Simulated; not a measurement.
**YZnSi: what symmetry allows forces and stress to be**

```yaml
crystal:
  lattice:
    - [4.21581, 0.00000, -0.07943]
    - [-2.10790, 3.51826, 0.03972]
    - [-0.07923, 0.00000, 4.11377]
  atoms:
    - { symbol: Y, position: [0.97496, 0.94992, 0.00000] }
    - { symbol: Zn, position: [0.36017, 0.72034, 0.50000] }
    - { symbol: Si, position: [0.66487, 0.32974, 0.50000] }
```

Theory: DFT PBE, scalar-relativistic, plane waves, PAW.

Settings: cutoff 420 eV, Γ-centred mesh 10×10×10 on the computed 3-atom cell, Gaussian smearing of 0.10 eV; no spin polarisation.

This distorted cell has space group C2, with 2 operations.

Q: Without a calculation: in which directions can each atom feel a force?

A: A force must be left unchanged by every operation that keeps its atom in place, so it lies in the space that those operations leave fixed. Atoms that the group maps onto each other feel forces of one size.
```csv
atom,site symmetry,operations at the site,equivalent to atom,allowed force (Cartesian)
Y1,2,2,1,"along (0.00, 1.00, 0.00)"
Zn2,2,2,2,"along (0.00, 1.00, 0.00)"
Si3,2,2,3,"along (0.00, 1.00, 0.00)"
```

That leaves 3 independent force components of 9, tied by 1 condition that the forces sum to zero, so 2 remain. A relaxation in this cell that keeps the symmetry moves the atoms in these directions alone.

Q: And the stress tensor?

A: It must be invariant under the point group, which leaves 4 independent components: yz, xy vanish.

Q: Do the computed values obey this?

A: Yes. Forces (eV/Å):
```
Y1   0.000  0.980  0.000
Zn2  0.000 -3.081  0.000
Si3  0.000  2.101  0.000
```

Stress (GPa, compression positive, xx yy zz yz xz xy): -5.05 8.13 -0.59 0.00 2.35 0.00. The program imposes the same operations on density, forces and stress, so this confirms the analysis and is no independent test of the calculation.

The PBE single point behind this (3 atoms in its input) needed 51 s (wall time) on one thread (processor not recorded). The command was `dft run input.yaml --threads 1 --pin off --max-ram 1331MiB --backend cpu --events-out ev --progress --plain --runs-dir out`. The program was a development build.
